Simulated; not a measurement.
# Computed properties of IrW

```yaml
crystal:
  lattice:
    - [4.45200, 0.00000, 0.00000]
    - [0.00000, 2.76000, 0.00000]
    - [0.00000, 0.00000, 4.81100]
  atoms:
    - { symbol: Ir, position: [0.25000, 0.50000, 0.66700] }
    - { symbol: Ir, position: [0.75000, 0.50000, 0.33300] }
    - { symbol: W, position: [0.25000, 0.00000, 0.16700] }
    - { symbol: W, position: [0.75000, 0.00000, 0.83300] }
```

Atom numbers follow the list: Ir1, Ir2, W3, W4.

The geometry is COD entry 1523681, unchecked; take it as a test cell.

Spin–orbit coupling is left out, though it moves levels of the heavy atoms by tenths of an eV or more.

Methods: DFT, PBE, all-electron LAPW, scalar-relativistic; DFT, PBE, PAW with the program's default frozen-core files, scalar-relativistic.

For LAPW: a Γ-centred 8×13×8 k mesh, Fermi–Dirac smearing of 0.05 eV, basis error target 1 meV/atom, no spin polarisation. PAW takes a cutoff of 420 eV at this cell. The runs share mesh, smearing and spin set-up. Values come from LAPW unless marked.

```json
{
  "Bader charges (from the PAW run)": "Ir1 -0.83, W3 +0.83 e",
  "Band gap": "none: bands cross the Fermi level, a metal",
  "Largest force": "0.783 eV/Å on Ir1",
  "Stress xx, yy, zz (compression positive)": "8.18, 7.43, 9.61 GPa",
  "Volume per atom": "14.78 Å³"
}
```

(1) Give the computed value. Density of states at the Fermi level (0.2 eV bin).

(2) Give the computed value. Löwdin charges (with 0.62 e of the cell spilling out of the atomic basis, so their sizes and signs hang on that basis).

(3) Predict this quantity. Pressure at this cell.

Results:

(1) 2.65 states/eV per cell.

(2) Ir1 0.25, W3 0.06 e.

(3) 8.41 GPa.

Time and hardware: of two timed runs behind this (inputs of 4 atoms), the shorter took 1.8 min of wall time and the longer 16 min, on one thread (processor not recorded). The program was a development build.
